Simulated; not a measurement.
In:

```
In
1.0
     3.33548    0.00000    0.00000
    -1.66774    2.88861    0.00000
     0.00000    0.00000    5.50914
In
2
Direct
  0.66667 0.33333 0.75000
  0.33333 0.66667 0.25000
```

This isn't the form of In at room conditions, which is tetragonal.

Base run:

```yaml
Program: an electronic-structure code
Functional: r2SCAN
Potentials_or_basis: all-electron LAPW, scalar-relativistic
Cutoff: 168 eV (chosen from the basis error)
Basis_error_allowed: 0.001 eV/atom
k_mesh: 9 × 9 × 5
Occupations: fermi-dirac, width 0.05 eV
Spin: no spin polarisation
```

Its results: pressure -0.2 GPa.

Task: The run is repeated on the same cell with these changes: functional from r2SCAN to LDA. What comes out?

Result: Pressure -2.9 GPa.

Run times: of two timed runs behind this (inputs of 2 atoms), the shorter took 12 s of wall time and the longer 15 s, on one thread of Arm Neoverse V2. The hosts were shared, so the times are rough. The program was a development build.
